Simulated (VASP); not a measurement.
Crystal: TlBr.

```
CELL_PARAMETERS angstrom
3.98000 0.00000 0.00000
0.00000 3.98000 0.00000
0.00000 0.00000 3.98000
ATOMIC_POSITIONS crystal
Tl 0.00000 0.00000 0.00000
Br 0.50000 0.50000 0.50000
```

Base run:

| Quantity | Value |
| --- | --- |
| Program | VASP 6.6.1 |
| Functional | LDA |
| Potentials or basis | VASP PAW LDA potentials, release 64 (Tl_d, Br) |
| Cutoff | 520 eV |
| k mesh | 8 × 8 × 8 |
| Occupations | gaussian, width 0.02 eV |
| Spin | no spin polarisation |

Its results: band gap on the k mesh 1.65 eV, direct; pressure -2.7 GPa.

Question: The run is repeated on the same cell with these changes: functional from LDA to PBEsol; potentials or basis from VASP PAW LDA potentials, release 64 (Tl_d, Br) to VASP PAW PBE potentials, release 64 (Tl_d, Br). What comes out?

Answer: Band gap on the k mesh 1.73 eV, direct; pressure -1.2 GPa.

Caveats: spin-orbit coupling is left out, which as a rule narrows the gap of such compounds by several tenths of an eV; the PAW data sets were made with another functional, which shifts forces and pressure a little (some runs).

Wall-clock times with 2 atoms in the input: PBEsol band structure, 71 s; LDA band structure, 72 s. They ran on one MPI rank of Intel Xeon Platinum 8259CL (Skylake/Cascade Lake). Launch command: `mpirun -np 1 vasp_std > vasp.out`. The times give a sense of scale, and aren't a controlled comparison. The hosts were shared, so the times are rough.
